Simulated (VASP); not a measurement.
Crystal: Ti6O.

```
CELL_PARAMETERS angstrom
5.13000 0.00000 0.00000
-2.56500 4.44271 0.00000
0.00000 0.00000 4.74000
ATOMIC_POSITIONS crystal
Ti 0.33300 0.00000 0.25000
Ti 0.00000 0.33300 0.25000
Ti 0.66700 0.66700 0.25000
Ti 0.00000 0.66700 0.75000
Ti 0.66700 0.00000 0.75000
Ti 0.33300 0.33300 0.75000
O 0.00000 0.00000 0.00000
```

| Quantity | Value |
| --- | --- |
| Program | VASP 6.6.1 |
| Task | relaxation of cell and atoms |
| Functional | PBE |
| Potentials or basis | VASP PAW PBE potentials, release 64 (Ti_sv, O) |
| Cutoff | 520 eV |
| k mesh | 6 × 6 × 6 |
| Occupations | gaussian, width 0.1 eV |
| Spin | no spin polarisation |

At the start: pressure -0.2 GPa; volume 15.43 Å³/atom.

Problem. Where does the relaxation end?

Solution. Over 7 steps the energy falls by 11.9 meV/atom and the volume is 15.36 Å³/atom (-0.5 %); space group P-31m (No. 162, to 0.05 Å).

The path:
```tsv
step	energy change (eV)	largest force (eV/Å)	pressure (GPa)	volume (Å³)
1	0.0000	0.5156	-0.22	108.03
2	-0.0598	0.2773	-0.22	107.70
3	-0.0796	0.0863	0.02	107.39
4	-0.0829	0.0140	0.16	107.39
5	-0.0829	0.0092	0.16	107.39
6	-0.0829	0.0073	-0.20	107.66
7	-0.0830	0.0038	-0.01	107.52
```

Final structure:
```yaml
crystal:
  lattice:
    - [5.11252, 0.00000, 0.00000]
    - [-2.55626, 4.42757, 0.00000]
    - [0.00000, 0.00000, 4.74981]
  atoms:
    - { symbol: Ti, position: [0.33146, 0.00000, 0.26066] }
    - { symbol: Ti, position: [0.00000, 0.33146, 0.26066] }
    - { symbol: Ti, position: [0.66854, 0.66854, 0.26066] }
    - { symbol: Ti, position: [0.00000, 0.66854, 0.73934] }
    - { symbol: Ti, position: [0.66854, 0.00000, 0.73934] }
    - { symbol: Ti, position: [0.33146, 0.33146, 0.73934] }
    - { symbol: O, position: [0.00000, 0.00000, 0.00000] }
```

Timing: the PBE cell relaxation behind this (7 atoms in its input) took 7.2 min of wall time on 2 MPI ranks of Intel Xeon Platinum 8488C (Sapphire Rapids). Launch command: `mpirun -np 2 vasp_std > vasp.out`. The host was shared with other jobs, which can slow a run.
